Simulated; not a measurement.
A plane-wave DFT run (scalar-relativistic PAW potentials unless the input names others): input and command.

```yaml
crystal:
  lattice:
    - [-5.201811, 5.118937, 0.213404]
    - [-5.202882, 0.212286, 5.119649]
    - [0.000282, 5.332706, 5.332264]
  atoms:
    - { symbol: Hf, position: [0.9903964307, 0.9937465937, 0.5346683693] }
    - { symbol: Hf, position: [0.5057275586, 0.0049953656, 0.515429186] }
    - { symbol: Hf, position: [0.0031898173, 0.5023789862, 0.5221805435] }
    - { symbol: Hf, position: [0.9962477443, 0.9918527785, 0.0321489041] }
    - { symbol: Hf, position: [0.4944435548, 0.4896856219, 0.5346860094] }
    - { symbol: Hf, position: [0.5058453333, 0.0049846035, 0.0262488661] }
    - { symbol: Hf, position: [0.0029952464, 0.5021594348, 0.0247882655] }
    - { symbol: Hf, position: [0.4927445846, 0.4953805236, 0.0321122704] }
    - { symbol: O, position: [0.8951146837, 0.907261007, 0.3689026032] }
    - { symbol: O, position: [0.341947062, 0.841182397, 0.3665409797] }
    - { symbol: O, position: [0.8390702139, 0.3382604847, 0.3637143966] }
    - { symbol: O, position: [0.8952525397, 0.9061794201, 0.8742773812] }
    - { symbol: O, position: [0.4078729319, 0.3945422663, 0.3689928038] }
    - { symbol: O, position: [0.3382353478, 0.8373639702, 0.8571299218] }
    - { symbol: O, position: [0.8347766464, 0.3338525071, 0.8707492789] }
    - { symbol: O, position: [0.4068946495, 0.3944288149, 0.8743324757] }
    - { symbol: O, position: [0.658291255, 0.6590436355, 0.0457591842] }
    - { symbol: O, position: [0.096093014, 0.5952905363, 0.1777165312] }
    - { symbol: O, position: [0.6615370637, 0.654873609, 0.543845945] }
    - { symbol: O, position: [0.1599261622, 0.1574641054, 0.0456903386] }
    - { symbol: O, position: [0.096050315, 0.5955119953, 0.6763226557] }
    - { symbol: O, position: [0.5955655755, 0.0949248597, 0.676579797] }
    - { symbol: O, position: [0.1556045787, 0.1607912056, 0.5438397287] }
basis:
  ecutwfc: 420
kpoints:
  mp_grid: { grid: [4, 4, 4] }
hamiltonian:
  xc: pbe
scf:
  occupations: { method: fixed }
  max_iter: 100
output:
  forces: true
  eigenvalues: true
  stress: true
```

```bash
dft run input.yaml --threads 4 --pin off --max-ram 9216MiB --backend cpu --events-out ev --progress --plain --runs-dir out
```

Abridged log:
```
Basis set: ecut = 420 eV, 5355 PW (Γ), exchange–correlation on 100×100×108 points (8 copies of the dense FFT grid, shifted against one another)
Bands: 179, of which v1, the nominal top of the filled ones, is band 149 counted from 1 (148 counted from 0)
Symmetry: 1 space group operations
k-points: 36 of 64 (time reversal used)
SCF iter   1: F=—  HF=-134321.409820 eV  |F-HF|=—  |Δ(HF+E_count)|=         —  Δρ=7.22e-3  dr2=3.66e-1  ethr=1.77e-3  ⟨swp⟩=3.9  Hψ=17246  notcnv=0  defer=886
SCF iter   2: F=—  HF=-134321.343794 eV  |F-HF|=—  |Δ(HF+E_count)|=   6.60e-2  Δρ=3.70e-3  dr2=1.05e-1  ethr=1.23e-4  ⟨swp⟩=2.0  Hψ=7824  notcnv=0  defer=1007
SCF iter   3: F=—  HF=-134321.319609 eV  |F-HF|=—  |Δ(HF+E_count)|=   2.42e-2  Δρ=2.26e-3  dr2=2.31e-2  ethr=3.52e-5  ⟨swp⟩=3.0  Hψ=10139  notcnv=0  defer=792
automatic band count: iteration 3 solves 173 bands in place of 179: the levels show a gap, and the empty bands left out lie too high to hold charge; the band table lists the bands solved (type scf.n_extra_bands for more)
SCF iter   4: F=—  HF=-134321.313386 eV  |F-HF|=—  |Δ(HF+E_count)|=   6.22e-3  Δρ=6.24e-4  dr2=1.38e-3  ethr=7.76e-6  ⟨swp⟩=2.3  Hψ=10524  notcnv=0  defer=792
SCF iter   5: F=—  HF=-134321.313124 eV  |F-HF|=—  |Δ(HF+E_count)|=   2.62e-4  Δρ=2.77e-4  dr2=2.00e-4  ethr=4.62e-7  ⟨swp⟩=2.0  Hψ=10833  notcnv=0  defer=786
SCF iter   6: F=—  HF=-134321.313078 eV  |F-HF|=—  |Δ(HF+E_count)|=   4.63e-5  Δρ=1.17e-4  dr2=3.20e-5  ethr=6.72e-8  ⟨swp⟩=2.0  Hψ=10792  notcnv=0  defer=659
SCF iter   7: F=—  HF=-134321.312899 eV  |F-HF|=—  |Δ(HF+E_count)|=   1.79e-4  Δρ=6.56e-5  dr2=1.05e-5  ethr=1.07e-8  ⟨swp⟩=2.0  Hψ=10883  notcnv=0  defer=656
SCF iter   8: F=—  HF=-134321.312899 eV  |F-HF|=—  |Δ(HF+E_count)|=   1.51e-7  Δρ=2.08e-5  dr2=1.26e-6  ethr=3.51e-9  ⟨swp⟩=2.0  Hψ=9784  notcnv=0  defer=656
SCF iter   9: F=—  HF=-134321.312900 eV  |F-HF|=—  |Δ(HF+E_count)|=   5.62e-7  Δρ=6.47e-6  dr2=1.30e-7  ethr=4.23e-10  ⟨swp⟩=2.0  Hψ=10801  notcnv=0  defer=656
SCF iter  10: F=-134321.312900 eV  HF=-134321.312900 eV  |F-HF|=8.07e-8  |Δ(HF+E_count)|=   4.62e-8  Δρ=3.99e-6  dr2=4.29e-8  ethr=3.36e-11  ⟨swp⟩=11.1  Hψ=30996  notcnv=0
SCF 1 converged in 10 iterations: F = -134321.312900 eV  dr2 = 4.29e-8
SCF converged after 10 iterations
Free energy (F): -134321.312900 eV
Harris-Foulkes:  -134321.312900 eV  (|F-HF|=8.07e-8)
Internal energy: -134321.312900 eV  (E = F + TS)
E sigma→0 (E₀):  -134321.312900 eV
Fermi energy:    16.894124 eV
--- Forces (eV/Å), atoms counted from 1 ---
  atom   1  Hf     0.00202990     0.00113112     0.00551293
  atom   2  Hf     0.01205186     0.01066516     0.00621508
  atom   3  Hf     0.00704214     0.00120533     0.00177605
  atom   4  Hf     0.00097367    -0.01165652     0.00477497
  atom   5  Hf    -0.00038553     0.00784931     0.00237761
  atom   6  Hf    -0.01365774     0.02592884     0.02630123
  atom   7  Hf     0.00163742     0.00388063    -0.00153601
  atom   8  Hf     0.00413439     0.00280709    -0.00349062
  atom   9  O     -0.00301002     0.00792645     0.00451981
  atom  10  O      0.00743740    -0.00535638    -0.00573396
  atom  11  O     -0.00442134     0.00290728     0.00577108
  atom  12  O     -0.00959432    -0.00568523    -0.00507281
  atom  13  O     -0.00010154     0.00051697    -0.00422008
  atom  14  O      0.00467040    -0.00277310    -0.00489680
  atom  15  O     -0.00913455    -0.00971711    -0.00672311
  atom  16  O     -0.01619930    -0.00635724    -0.00564436
  atom  17  O      0.00230985    -0.00993240     0.00225154
  atom  18  O      0.00370334    -0.00051855     0.00152193
  atom  19  O     -0.00288690    -0.00154745    -0.01018432
  atom  20  O      0.00521497    -0.00189576    -0.00413100
  atom  21  O      0.00753549    -0.00101725    -0.00511301
  atom  22  O      0.00599794     0.00161162    -0.00243156
  atom  23  O     -0.00534719    -0.00999049    -0.00186281
--- Stress (GPa, compression-positive) ---
       -0.028705       0.016168       0.055633
        0.016168      -0.154576      -0.062635
        0.055633      -0.062635      -0.126460
  P = ⅓ Tr σ = -0.1032 GPa (-1.032 kbar)
```

One setting here is unusual or wrong in general: fixed occupations typed without regard to the gap (scf.occupations: {"method": "gaussian", "width": 0.02} → {"method": "fixed"}). For this cell it did little harm to the result: the run converged in 10 SCF iterations (reference: 11) with an energy at zero smearing within 0.01 meV/atom of the reference's, pressure -0.10 GPa, largest force 0.039 eV/Å, gap on the mesh 1.24 eV. A reference run from the same start on usual settings converged with pressure -0.10 GPa, largest force 0.039 eV/Å, gap on the mesh 1.24 eV.

It took 58 s on 4 threads of Arm Neoverse V2, on a shared host, peak memory 2 GiB.